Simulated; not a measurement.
## ZrTi: distorted cells

Method: DFT PBE, scalar-relativistic, plane waves, PAW.

Cutoff 420 eV; k points 14×14×10 on the computed 2-atom cell (Γ-centred); Gaussian smearing, width 0.10 eV; no spin polarisation.

Reference cell:

```yaml
crystal:
  lattice:
    - [3.11193, 0.00000, 0.00000]
    - [0.00000, 3.11193, 0.00000]
    - [0.00000, 0.00000, 4.19777]
  atoms:
    - { symbol: Zr, position: [0.50000, 0.50000, 0.50000] }
    - { symbol: Ti, position: [0.00000, 0.00000, 0.00000] }
```

Each variant moves atoms of this cell by the vectors given, if any (Å), and then applies a symmetric strain (tensor components, Cartesian axes). The reference cell isn't relaxed at this level. Energies are per atom at zero smearing, counted from the lowest variant. Pressure is positive in compression.

1. strain (xx yy zz yz xz xy, %) -1.08 -1.08 7.92 0.00 0.00 0.00
2. strain (xx yy zz yz xz xy, %) -6.01 -6.01 2.99 0.00 0.00 0.00
3. strain (xx yy zz yz xz xy, %) 4.60 4.60 1.60 0.00 0.00 0.00

| result | ΔE (meV/atom) | P (GPa) |
| --- | --- | --- |
| A | 42.9 | -8.67 |
| B | 0.0 | -4.80 |
| C | 38.5 | 10.61 |

(1) Which variant gave which result?

Spin polarisation was left out, and a magnetic state may lie lower.

## Answers

(1) A is 3, B is 1, C is 2. The pressure falls as the cell grows: from the smallest volume to the largest the variants are 2, 1, 3.

Timing: 3 timed runs behind this (PBE single point; inputs of 2 atoms) needed 13 to 22 s of wall time each, on one thread (processor not recorded). Launch command: `dft run input.yaml --threads 1 --pin off --max-ram 1331MiB --backend cpu --events-out ev --progress --plain --runs-dir out`. The program was a development build.
